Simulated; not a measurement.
## Property card for LiNbO$_{3}$

Level of theory: DFT r2SCAN, scalar-relativistic, plane waves, PAW.

Cutoff 500 eV; k points 6×6×6 on the computed 10-atom cell (Γ-centred); Gaussian smearing, width 0.02 eV; no spin polarisation.

The structure is relaxed at this level of theory with its symmetry kept. This form isn't the usual stable structure of the compound.

```
Li Nb O
1.0
     2.60451    1.50371    4.73865
    -2.60451    1.50371    4.73865
     0.00000   -3.00742    4.73865
Li Nb O
2 2 6
Direct
  0.35668 0.35668 0.35668
  0.64332 0.64332 0.64332
  0.14378 0.14378 0.14378
  0.85622 0.85622 0.85622
  0.56169 0.95604 0.21559
  0.21559 0.56169 0.95604
  0.95604 0.21559 0.56169
  0.43831 0.04396 0.78441
  0.78441 0.43831 0.04396
  0.04396 0.78441 0.43831
```

| Quantity | Value |
| --- | --- |
| Space group | R-3 (No. 148) |
| Volume per atom | 11.14 Å³ |
| Formation energy from the elements' standard states (uncorrected) | -2.766 eV/atom |
| Generalised Kohn–Sham band gap | 4.42 eV, indirect from (0.260, -0.219, 0.307) to (0.177, -0.292, -0.312) |
| Löwdin character of the top 1 eV of the valence band | O 2p 94 % |
| Löwdin character of the lowest 1 eV of the conduction band | Nb 4d 72 %, O 2p 23 % |
| Electron masses at the edge by Cartesian direction of the computed cell, whose vectors are (2.605, 1.504, 4.739), (-2.605, 1.504, 4.739), (0.000, -3.007, 4.739) Å (m_e; degenerate bands sorted by energy; no spin-orbit coupling) | x: 2.1; y: 1.6; z: 20 |
| Hole masses at the edge by Cartesian direction of the computed cell, whose vectors are (2.605, 1.504, 4.739), (-2.605, 1.504, 4.739), (0.000, -3.007, 4.739) Å (m_e; degenerate bands sorted by energy; no spin-orbit coupling) | x: 1.6; y: 1.5; z: 2.6 |
| Bulk modulus | 83 GPa |
| Its pressure derivative | 5.2 |
| Electronic dielectric constant xx, yy, zz of the computed cell, whose vectors are (2.605, 1.504, 4.739), (-2.605, 1.504, 4.739), (0.000, -3.007, 4.739) Å (independent particles) | 5.0, 5.0, 3.9 |
| Bader charges (e) | Li (2 in the cell) 0.92, Nb (2 in the cell) 2.80, O (6 in the cell) -1.24 |

Time and hardware: 14 of the runs behind this took 5.8 s to 7 min of wall time each (median 69 s), on 1 to 2 threads of AMD EPYC 7R43 (Zen 3) or Intel Xeon Platinum 8488C (Sapphire Rapids), where recorded. Of these: r2SCAN cell relaxation, 48 s on 2 threads; r2SCAN fixed-volume relaxation (7 runs), 65 to 96 s each on 2 threads; r2SCAN single point, 96 s on 2 threads. Launch command of the longest: `dft run input.yaml --threads 2 --pin off --max-ram 5120MiB --backend cpu --events-out ev --progress --plain --runs-dir out`. The times give a sense of scale, and aren't a controlled comparison. Some hosts were shared, so the times are rough. The program was a development build.
